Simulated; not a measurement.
Input of a run:

The input input.yaml:

```yaml
crystal:
  lattice:
    - [3.7020407655, 0.0, 0.0]
    - [-1.8510203828, 3.2060613488, 0.0]
    - [0.0, 0.0, 6.2831612907]
  atoms:
    - { symbol: Hf, position: [0.0, 0.0, 0.98812109] }
    - { symbol: Se, position: [0.3333333333, 0.6666666667, 0.24248426] }
    - { symbol: S, position: [0.6666666667, 0.3333333333, 0.76939465] }
kpoints:
  mp_grid: { grid: [8, 8, 5] }
scf:
  occupations: { method: fermi_dirac, width: 0.05 }
hamiltonian:
  xc: pbe
  pseudopotentials: { kind: all_electron, lapw: { basis_error: 0.002 } }
output: {}
phonons:
  method: fd
  supercell: [1, 1, 1]
```

Potentials or basis: all-electron LAPW, scalar-relativistic.

The run is started by

```sh
$ dft run input.yaml --threads 2 --pin off --max-ram 6144MiB --backend cpu --events-out ev --progress --plain --runs-dir out
```

Problem. What does it give for the highest phonon frequency at Γ, LO-TO splitting left out?

Solution. 295 cm⁻¹.

Problem. Estimate the band gap on the k mesh.

Solution. 0.80 eV, indirect (least direct gap 1.62 eV).

Forces on the atoms (eV/Å):
```
Hf   0.000  0.000 -0.094
Se   0.000  0.000  0.315
S    0.000  0.000 -0.221
```

Caveat: spin-orbit coupling is left out, which moves the levels of the heavy elements; an odd mesh through Γ misses points on the zone boundary, where band edges often lie.

Timing: the PBE phonon run behind this took 4.6 min (wall time) on 2 threads of Intel Xeon Platinum 8488C (Sapphire Rapids), with a peak memory of 0.76 GiB. The host was shared, so the time is rough. The program was a development build.
